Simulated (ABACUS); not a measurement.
HgS:

```
CELL_PARAMETERS angstrom
0.00000 2.92585 2.92585
2.92585 0.00000 2.92585
2.92585 2.92585 0.00000
ATOMIC_POSITIONS crystal
Hg 0.00000 0.00000 0.00000
S 0.75000 0.75000 0.75000
```

Measurements of this composition are mostly on another form, of space group No. 152.

```yaml
Program: ABACUS 3.10.1
Task: relaxation of cell and atoms
Functional: LDA-PW92
Potentials_or_basis: PseudoDojo NC SR 0.4.1 LDA standard
Cutoff: 816 eV
Density_cutoff: 3265 eV
Basis: plane waves
k_mesh: 6 × 6 × 6
Occupations: fermi-dirac, width 0.05 eV
Spin: no spin polarisation
```

At the start: pressure -1.5 GPa; volume 25.05 Å³/atom.

How do energy, volume and symmetry change on relaxing?

Over 3 steps the energy falls by 2.7 meV/atom and the volume is 24.49 Å³/atom (-2.2 %); space group F-43m (No. 216, to 0.05 Å).

The path:
```csv
step,energy change (eV),largest force (eV/Å),pressure (GPa),volume (Å³)
1,0.0000,0.0000,-1.51,50.09
2,-0.0036,0.0000,0.91,48.35
3,-0.0054,0.0000,0.00,48.97
```

Final structure:
```
CELL_PARAMETERS angstrom
0.00000 2.90388 2.90388
2.90388 0.00000 2.90388
2.90388 2.90388 0.00000
ATOMIC_POSITIONS crystal
Hg 0.00000 0.00000 0.00000
S 0.75000 0.75000 0.75000
```

Cost: the LDA-PW92 cell relaxation behind this (2 atoms in its input) took 10 s (wall time) on 4 MPI ranks of Intel Xeon Platinum 8488C (Sapphire Rapids). Launch command: `OMP_NUM_THREADS=1 mpirun -np 4 abacus > log`. The host was shared with other jobs, which can slow a run.
